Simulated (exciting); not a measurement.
# AgCd: energy against volume and a worked fit

```yaml
crystal:
  lattice:
    - [3.33000, 0.00000, 0.00000]
    - [0.00000, 3.33000, 0.00000]
    - [0.00000, 0.00000, 3.33000]
  atoms:
    - { symbol: Cd, position: [0.50000, 0.50000, 0.50000] }
    - { symbol: Ag, position: [0.00000, 0.00000, 0.00000] }
```

The cell was scaled at fixed shape and fractions and run with exciting, all-electron LAPW+lo, shipped species files, valence relativity iora*; PBEsol, k mesh 8 × 8 × 8 on the cell of 2 atoms, fermi-dirac occupations of 0.05 eV, no spin polarisation, no spin-orbit coupling. Energies are those that the program minimises, any entropy of the smearing included. For a metal such a mesh isn't converged to the digits shown.

| V (Å³/atom) | energy over the lowest row (meV/atom) |
| --- | --- |
| 17.3552 | 11.23 |
| 17.7245 | 3.07 |
| 18.0938 | 0.00 |
| 18.4630 | ? |
| 18.8323 | 6.64 |
| 19.2015 | 16.25 |
| 19.5708 | 28.50 |

Problem. Fit the third-order Birch-Murnaghan form, give V0, B0 and B′, and predict the energy left open.

Solution. With y = (V0/V)^(2/3), E = E0 + (9 V0 B0/16) [(y - 1)³ B′ + (y - 1)² (6 - 4y)]. Least squares through the rows shown give V0 = 18.1587 Å³/atom, E0 = -0.13 meV, B0 = 95.00 GPa (1 eV/Å³ = 160.218 GPa) and B′ = 4.03, with a largest miss of 0.21 meV, so B0 and B′ are loose. At V = 18.4630 the form with these constants gives 1.34 meV; the run gave 1.33 meV an atom.
